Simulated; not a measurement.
# Varying the input for Sn

The reference input for the program (plane-wave DFT with PAW):

```yaml
crystal:
  lattice:
    - [-1.8946518192, 1.8946518192, 1.8946518192]
    - [1.8946518192, -1.8946518192, 1.8946518192]
    - [1.8946518192, 1.8946518192, -1.8946518192]
  atoms:
    - { symbol: Sn, position: [0.0, 0.0, 0.0] }
basis:
  ecutwfc: 420
kpoints:
  mp_grid: { grid: [6, 6, 6] }
hamiltonian:
  xc: pbe
scf:
  occupations: { method: gaussian, width: 0.1 }
output:
  forces: true
  stress: true
  eigenvalues: true
```

Command:

```bash
dft run input.yaml --threads 1 --pin off --max-ram 1331MiB --backend cpu --events-out ev --progress --plain --runs-dir out
```

The run converges in 6 SCF iterations on 16 irreducible k-points: pressure 0.74 GPa, no gap.

The inputs are trials, many of them unsound on purpose. Their numbers show the effect of the settings and aren't properties of the material. Each trial's input is given as a difference from the reference's; energies are extrapolated to zero smearing where there is one, and pressure is positive in compression.

Question: Trial 1:

```diff
 basis:
-  ecutwfc: 420
+  ecutwfc: "12 Ha"
 kpoints:
-  mp_grid: { grid: [6, 6, 6] }
+  mp_grid: { grid: [4, 4, 4], shift: [0.5, 0.5, 0.5] }
 scf:
+  n_extra_bands: 20
+  max_iter: 62
+relax:
+  adjacent_minimum: "off"
+  constraints: [{ sites: [0] }]
+magnetization:
+  spin_polarized: true
+  initial_magnetization: 1.0
+  spin_locking: { lock_magnetization: hard }
```

How does this run end?

Answer: The program refuses the input:

```text
Error: invalid value for `relax.constraints`: every degree of freedom is frozen — there is nothing to relax (a `cell:` block would make this a fixed-fractional-coordinate cell relaxation)
```

Next try, with these keys changed back:

```diff
-relax:
-  adjacent_minimum: "off"
-  constraints: [{ sites: [0] }]
```

The run converges in 7 SCF iterations on 6 irreducible k-points: energy 784 meV per atom above the reference, pressure 5.07 GPa, no gap, cell moment 1.00 μB. It warns that the cutoff lies under the recommended one, 420 eV for these potentials; that the SCF threshold is loose for the stress.

Question: Trial 2:

```diff
 kpoints:
-  mp_grid: { grid: [6, 6, 6] }
+  mp_grid: { grid: [1, 1, 1], shift: [0.5, 0.5, 0] }
 scf:
+  eigensolver: { mixed_precision: false }
+  max_iter: 72
```

How does this run end?

Answer: The run converges in 6 SCF iterations on 1 irreducible k-point: energy 3.30 eV per atom below the reference, pressure -17.00 GPa, gap on the sampled k-points 7.82 eV (the reference is a metal, so it comes from the sampling or the changed settings).

Question: Trial 3:

```diff
 basis:
-  ecutwfc: 420
+  ecutwfc: 290
 kpoints:
-  mp_grid: { grid: [6, 6, 6] }
+  mp_grid: { kspacing: 0.61 }
 scf:
+  n_extra_bands: 3
+  mixing: { ndim: 1, q_tf: 0.87 }
+  initial_density: { chi_scale: 0, normalization: atom }
+  max_iter: 61
```

How does this run end?

Answer: The run converges in 10 SCF iterations on 8 irreducible k-points: energy 206 meV per atom above the reference, pressure 0.83 GPa, no gap. It warns that the cutoff lies under the recommended one, 420 eV for these potentials.

Question: Trial 4:

```diff
 basis:
+  ecutrho_ratio: 5
 hamiltonian:
-  xc: pbe
+  xc: rpbe
 scf:
-  occupations: { method: gaussian, width: 0.1 }
+  occupations: { method: tetrahedron_uncorrected }
+  max_iter: 80
+  convergence: { dr2_threshold: "1e-7 eV" }
```

What happens?

Answer: The run converges in 6 SCF iterations on 16 irreducible k-points: pressure 5.77 GPa, no gap. It warns that the printed bands weren't solved further after the SCF; that the SCF threshold is loose for the stress.

Question: Trial 5:

```diff
 basis:
-  ecutwfc: 420
+  ecutwfc: 500
+  xc_grid: 1
 kpoints:
-  mp_grid: { grid: [6, 6, 6] }
+  mp_grid: { grid: [4, 1, 4] }
 hamiltonian:
-  xc: pbe
+  xc: r2scan
```

What does the program give?

Answer: The run converges in 6 SCF iterations on 4 irreducible k-points: pressure -12.15 GPa, no gap. It warns that the mesh lowers the symmetry.

Question: Trial 6:

```diff
 basis:
-  ecutwfc: 420
+  ecutwfc: "45 Ry"
 scf:
-  occupations: { method: gaussian, width: 0.1 }
+  occupations: { method: fermi_dirac, width: "3000 K" }
+  n_extra_bands: 5
```

What does the program give?

Answer: The run converges in 6 SCF iterations on 16 irreducible k-points: energy 10.7 meV per atom above the reference, pressure 0.93 GPa, no gap.

Question: Trial 7:

```diff
 basis:
+  ecutrho_ratio: 5
 kpoints:
-  mp_grid: { grid: [6, 6, 6] }
+  mp_grid: { kspacing: 0.3 }
 scf:
-  occupations: { method: gaussian, width: 0.1 }
+  occupations: { method: fixed }
+  max_iter: 89
```

What does the program give?

Answer: The run converges in 6 SCF iterations on 29 irreducible k-points: energy 1.45 eV per atom above the reference, pressure 14.85 GPa, no gap. It warns that bands overlap at the filling; that the bands looked metallic on the way.

Question: Trial 8:

```diff
 scf:
-  occupations: { method: gaussian, width: 0.1 }
+  occupations: { method: tetrahedron }
```

What does the program give?

Answer: The run converges in 5 SCF iterations on 16 irreducible k-points: energy 29.3 meV per atom above the reference, pressure 1.74 GPa, no gap. It warns that the printed bands weren't solved further after the SCF; that forces and stress under tetrahedra may miss the energy's slope.

Wall time of the runs, where recorded: r2SCAN single point, 1.8 s; RPBE single point, 2.4 s; PBE single point (7 runs), 1.6 to 3.9 s each. They ran on one thread (processor not recorded). The times give a sense of scale, and aren't a controlled comparison. The program was a development build.
